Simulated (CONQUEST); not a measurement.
## LiPd under changes of volume

One of the cells (13.697 Å³/atom); the others are scaled copies at fixed shape and fractional positions:

```
CELL_PARAMETERS angstrom
2.76730 0.00000 0.00000
0.00000 4.13060 0.00000
0.00000 0.00000 4.79310
ATOMIC_POSITIONS crystal
Pd 0.00000 0.50000 0.66667
Pd 0.50000 0.50000 0.16667
Li 0.00000 0.00000 0.00000
Li 0.50000 0.00000 0.50000
```

| Item | Value |
| --- | --- |
| Program | CONQUEST 1.3 |
| Functional | PBE |
| Potentials or basis | PseudoDojo NC PBE, DZP, grid of 32 × 40 × 48 points |
| k mesh | 7 × 5 × 4 |
| Occupations | fermi-dirac, width 0.05 eV |
| Spin | no spin polarisation |

```csv
volume (Å³/atom),energy over the lowest point (meV/atom),pressure (GPa),largest force (eV/Å)
12.875,46.16,11.5,0.006
13.149,29.20,8.5,0.005
13.423,?,?,?
13.697,7.67,4.3,0.006
13.971,1.91,2.3,0.005
14.245,0.00,0.2,0.005
14.519,0.79,-1.1,0.006
```

Problem. What does the run at 13.423 Å³/atom give?

Solution. Energy over the lowest point 16.65 meV/atom; pressure 6.3 GPa; largest force 0.007 eV/Å.

Worked out: A Birch-Murnaghan fit of order 3 (a polynomial in V^(-2/3)) to the other rows has its minimum at 14.30 Å³/atom with B0 = V·E''(V) = 91 GPa and B' = 2.9 at fixed shape and positions, which overstates the stiffness. It gives 16.49 meV/atom at 13.423 Å³/atom, against the run's 16.65, and -dE/dV = 6.3 GPa, against 6.3.

Energies are extrapolated to zero smearing.

Caveats: the basis of atomic orbitals isn't converged, which shifts pressures, moduli and gaps.

Time and hardware: 7 timed runs behind this (PBE equation of state) took 67 to 93 s of wall time each (median 83 s), on one thread of AMD EPYC 9R45 (Zen 5). Launch command: `Conquest`. The hosts were shared, so the times are rough.
